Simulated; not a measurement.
## Calculated quadrupolar parameters for La₄Ti₃O₁₂

The cell is a computed structure from the Materials Project (it need not be an observed phase).

```
CELL_PARAMETERS angstrom
2.80108 1.61720 8.79005
-2.80108 1.61720 8.79005
0.00000 -3.23441 8.79005
ATOMIC_POSITIONS crystal
La 0.13426 0.13426 0.13426
La 0.86574 0.86574 0.86574
La 0.28739 0.28739 0.28739
La 0.71261 0.71261 0.71261
Ti 0.00000 0.00000 0.00000
Ti 0.42438 0.42438 0.42438
Ti 0.57562 0.57562 0.57562
O 0.55254 0.11658 0.69753
O 0.11658 0.69753 0.55254
O 0.69753 0.55254 0.11658
O 0.44746 0.88342 0.30247
O 0.88342 0.30247 0.44746
O 0.30247 0.44746 0.88342
O 0.72846 0.29116 0.85668
O 0.14332 0.27154 0.70884
O 0.70884 0.14332 0.27154
O 0.27154 0.70884 0.14332
O 0.85668 0.72846 0.29116
O 0.29116 0.85668 0.72846
```

Atom numbers follow the list; atoms alike are taken as one site, whose name carries the number of the first.

Level of theory: DFT, r2SCAN, plane waves and PAW, scalar-relativistic, 500 eV cutoff, Γ-centred 5×5×5 k-points, Fermi–Dirac smearing 0.02 eV.

C_Q = eQV_zz/h, which is 24.18 MHz for Q = 1 b and V_zz = 10²¹ V/m²; η = (V_xx − V_yy)/V_zz. Directions are in the Cartesian axes of the cell vectors above, for the atom listed; none is given where the gradient is under 0.02 or η is above 0.95.

Q: Give the quadrupolar parameters of the distinct sites.

A: 

| site | first atom | first shell | V_zz (10²¹ V/m²) | η | direction of V_zz (x, y, z) |
| --- | --- | --- | --- | --- | --- |
| La1 | 1 | 6 O at 2.42–2.61 Å; also 3 O at 2.96 Å | 8.23 | 0.00 | 0.00 0.00 1.00 |
| La3 | 3 | 12 O at 2.45–3.16 Å | 4.26 | 0.00 | 0.00 0.00 1.00 |
| Ti5 | 5 | 6 O at 1.98 Å | 1.66 | 0.00 | 0.00 0.00 1.00 |
| Ti6 | 6 | 6 O at 1.88–2.12 Å | 4.11 | 0.00 | 0.00 0.00 1.00 |
| O8 | 8 | 1 Ti at 1.88 Å, 1 La at 2.42 Å; also 3 La at 2.60–3.22 Å | -1.30 | 0.70 | -0.46 0.58 0.67 |
| O14 | 14 | 2 Ti at 1.98–2.12 Å, 1 La at 2.45 Å; also 3 La at 2.84–3.16 Å | 1.79 | 0.81 | 0.82 -0.54 0.20 |

An axis of threefold or higher order runs through La1, La3, Ti5 and Ti6, so V_zz lies along it and η is zero.

The largest force is 0.4 eV/Å, so the atoms aren't at the calculated equilibrium and relaxing them would move these values. Without spin–orbit coupling (the program notes it for La) the gradients can shift by some per cent, and by up to a factor of two, as the program warns.

Time and hardware: the run behind this (19 atoms in its input) took 3.7 min on one thread of Arm Neoverse N1. Command: `dft run input.yaml --threads 1 --pin off --max-ram 2560MiB --backend cpu --events-out ev --progress --plain --runs-dir out`. The host was shared, so the time is rough. The program was a development build.
